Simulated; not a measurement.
**Ti3Sn under changes of volume**

One of the cells (17.958 Å³/atom); the others are scaled copies at fixed shape and fractional positions:

```
CELL_PARAMETERS angstrom
4.15693 0.00000 0.00000
0.00000 4.15693 0.00000
0.00000 0.00000 4.15693
ATOMIC_POSITIONS crystal
Sn 0.00000 0.00000 0.00000
Ti 0.00000 0.50000 0.50000
Ti 0.50000 0.00000 0.50000
Ti 0.50000 0.50000 0.00000
```

Measurements of this composition are mostly on another form, of space group No. 194.

```yaml
Program: an electronic-structure code
Functional: PBEsol
Potentials_or_basis: built-in PAW
Cutoff: "420 eV (not typed: the program's choice for these potentials)"
k_mesh: 7 × 7 × 7
Occupations: fermi-dirac, width 0.05 eV
Spin: no spin polarisation
```

```tsv
volume (Å³/atom)	energy over the lowest point (meV/atom)	pressure (GPa)
16.881	5.71	3.9
17.240	0.00	1.1
17.599	0.27	-1.4
17.958	5.96	-3.7
18.317	?	?
18.676	31.52	-7.6
19.035	50.49	-9.3
```

Problem. What does the run at 18.317 Å³/atom give?

Solution. Energy over the lowest point 16.53 meV/atom; pressure -5.7 GPa.

Worked out: A Birch-Murnaghan fit of order 3 (a polynomial in V^(-2/3)) to the other rows has its minimum at 17.40 Å³/atom with B0 = V·E''(V) = 124 GPa and B' = 4.0. It gives 16.53 meV/atom at 18.317 Å³/atom, against the run's 16.53, and -dE/dV = -5.7 GPa, against -5.7.

Energies are extrapolated to zero smearing.

Caveats: the PAW data sets come from PBE, with cores solved anew for the run's functional, which leaves a small shift of forces and pressure.

Timing: 7 timed runs behind this (PBEsol single point; inputs of 4 atoms) took 1.7 to 2.3 s of wall time each (median 1.9 s), on one thread of Intel Xeon at 2.3 GHz. Launch command: `dft run input.yaml --threads 1 --pin off --max-ram 3584MiB --backend cpu --events-out ev --progress --plain --runs-dir out`. The hosts were shared, and the program was a development build.
